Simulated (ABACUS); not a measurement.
**Pa under changes of volume**

One of the cells (25.441 Å³/atom); the others are scaled copies at fixed shape and fractional positions:

```
Pa
1.0
    -1.97550    1.97550    1.62972
     1.97550   -1.97550    1.62972
     1.97550    1.97550   -1.62972
Pa
1
Direct
  0.00000 0.00000 0.00000
```

```yaml
Program: ABACUS 3.10.1
Functional: PBE
Potentials_or_basis: PseudoDojo NC SR 0.4.1 PBE standard, unnamed-code NC actinides
Cutoff: 1361 eV
Density_cutoff: 5442 eV
Basis: TZDP LCAO (the cutoffs set its grid)
k_mesh: 11 × 11 × 11
Occupations: fermi-dirac, width 0.05 eV
Spin: no spin polarisation
```

```tsv
volume (Å³/atom)	energy over the lowest point (meV/atom)	pressure (GPa)
23.944	7.71	3.5
24.443	0.52	1.3
24.942	0.00	-0.8
25.441	5.60	-2.6
25.939	?	?
26.438	32.86	-5.8
```

Question: What does the run at 25.939 Å³/atom give?

Answer: Energy over the lowest point 16.71 meV/atom; pressure -4.3 GPa.

Worked out: A Birch-Murnaghan fit of order 3 (a polynomial in V^(-2/3)) to the other rows has its minimum at 24.73 Å³/atom with B0 = V·E''(V) = 101 GPa and B' = 3.7 at fixed shape and positions, which overstates the stiffness. It gives 16.70 meV/atom at 25.939 Å³/atom, against the run's 16.71, and -dE/dV = -4.4 GPa, against -4.3.

Energies are extrapolated to zero smearing.

Caveats: the atomic orbitals were generated for these runs and aren't a published set; the basis of atomic orbitals isn't converged, which shifts pressures, moduli and gaps.

Timing: 6 timed runs behind this (PBE equation of state) needed 25 to 30 s of wall time each (median 26 s), on 4 MPI ranks of Intel Xeon Platinum 8175M (Skylake/Cascade Lake). Launch command: `OMP_NUM_THREADS=1 mpirun -np 4 abacus > log`. The hosts were shared with other jobs.
